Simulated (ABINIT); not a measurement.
HfS2:

```xyz
3
Lattice="3.6397 0.0000 0.0000 -1.8198 3.1520 0.0000 0.0000 0.0000 6.0556" Properties=species:S:1:pos:R:3 pbc="T T T"
Hf    0.0000    0.0000    0.0000
S     0.0000    2.1014    1.4294
S     1.8198    1.0507    4.6262
```

The cell is a database's computed one.

Base run:

- Program: ABINIT 10.8.3 (patched build)
- Functional: PBE
- Potentials or basis: PseudoDojo NC SR PBE v0.4.1 standard
- Cutoff: 680 eV
- k mesh: 6 × 6 × 4
- Occupations: fermi-dirac, width 0.05 eV
- Spin: no spin polarisation

Its results: band gap on the k mesh 1.24 eV, indirect (least direct gap 2.00 eV); largest force 0.189 eV/Å.

Question: The run is repeated on the same cell with these changes: functional from PBE to LDA; potentials or basis from PseudoDojo NC SR PBE v0.4.1 standard to PseudoDojo NC SR LDA v0.4.1 standard. What comes out?

Answer: Band gap on the k mesh 1.07 eV, indirect (least direct gap 1.84 eV); largest force 0.311 eV/Å.

Caveats: spin-orbit coupling is left out, which moves the levels of the heavy elements.

A k mesh can miss the band edges.

Wall-clock times with 3 atoms in the input: PBE single point, 40 s on one thread of Arm Neoverse V1; LDA single point, 64 s on one thread of Intel Xeon at 2.7 GHz. Launch command: `abinit run.abi > log 2>&1`. The times give a sense of scale, and aren't a controlled comparison. The hosts were shared with other jobs.
